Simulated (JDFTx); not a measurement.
## CaO: equation of state with LDA

Crystal: CaO.

```
Ca O
1.0
     0.00000    2.40356    2.40356
     2.40356    0.00000    2.40356
     2.40356    2.40356    0.00000
Ca O
1 1
Direct
  0.00000 0.00000 0.00000
  0.50000 0.50000 0.50000
```

The cell is a database's computed one.

```yaml
Program: JDFTx 1.7.0 (patched build)
Task: equation of state
Functional: LDA
Potentials_or_basis: PseudoDojo-SR-LDA-0.4.1-standard
Cutoff: 1143 eV
Density_cutoff: 9143 eV
k_mesh: 10 × 10 × 10
Occupations: fermi-dirac, width 0.05 eV
Spin: no spin polarisation
Bands: 14
Density_cutoff_over_wavefunction_cutoff: 8
Max_SCF_steps: 100
SCF_threshold_on_the_energy: 1e-09 Ha
Solver_of_the_electrons: scf
```

```yaml
Equilibrium_volume: "13.01 Å³/atom (rough: see the caveat)"
Bulk_modulus: 129 GPa (rough)
```

Energy against volume, from the lowest point:
```tsv
volume (Å³/atom)	energy (meV/atom)
13.052	0.00
13.330	2.95
13.608	10.08
13.886	20.95
14.163	35.16
14.441	52.33
14.719	72.14
```

Caveat: the minimum lies near or beyond the end of the volumes run.
